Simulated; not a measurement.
**SnTe$_{2}$Pb: do energies and stresses tell the same story?**

These are results of DFT PBE, scalar-relativistic, plane waves, PAW, not measurements.

Cutoff 420 eV; k points 8×8×6 on the computed 4-atom cell (Γ-centred); Gaussian smearing, width 0.01 eV; no spin polarisation.

Relaxed cell: P4/mmm, a = 4.593 Å, b = 4.593 Å, c = 6.493 Å, α = 90.00°, β = 90.00°, γ = 90.00°, 4 atoms in the primitive cell. Whether it is the stable form of this composition wasn't checked.

Energies at zero smearing and pressures from the stress tensor, at volumes with shape and atoms relaxed:
```tsv
V (Å³/atom)	E − E(first) (meV/atom)	P (GPa)
30.137	0.00	6.68
31.165	-35.84	4.56
32.192	-59.15	2.76
33.220	-72.00	1.28
34.247	-75.97	-0.01
35.274	-72.33	-1.10
36.302	-62.22	-2.03
37.672	-40.36	-3.05
```

Check P = −dE/dV between neighbouring volumes, and get the bulk modulus from the pressures alone.

With 1 eV/Å³ = 160.2 GPa:
```
middle V (Å³/atom)  −ΔE/ΔV (GPa) mean P (GPa)
            30.651         5.588         5.618
            31.679         3.635         3.660
            32.706         2.004         2.023
            33.733         0.620         0.638
            34.761        -0.568        -0.553
            35.788        -1.576        -1.564
            36.987        -2.556        -2.537
```

The two differ by 0.03 GPa at most. The mean of two end pressures misses the average over a step by about ΔV² P″/12, up to 0.03 GPa here; with that taken off 0.00 GPa remains. Around V = 34.247 Å³/atom, the two neighbours give B = −V ΔP/ΔV = 34.247 × 2.38 / 2.055 = 39.7 GPa, against B0 = 39.4 GPa from the Birch–Murnaghan fit of the energies.

Spin–orbit coupling is left out, which can shift energies with elements as heavy as these.

Wall times with 4 atoms in the input, where recorded: PBE fixed-volume relaxation (7 runs), 28 to 35 s each; PBE cell relaxation, 54 s; PBE single point, 98 s. They ran on one thread of Intel Xeon Platinum 8488C (Sapphire Rapids). Launch command: `dft run input.yaml --threads 1 --pin off --max-ram 2560MiB --backend cpu --events-out ev --progress --plain --runs-dir out`. This isn't a like-for-like benchmark. The hosts were shared, and the program was a development build.
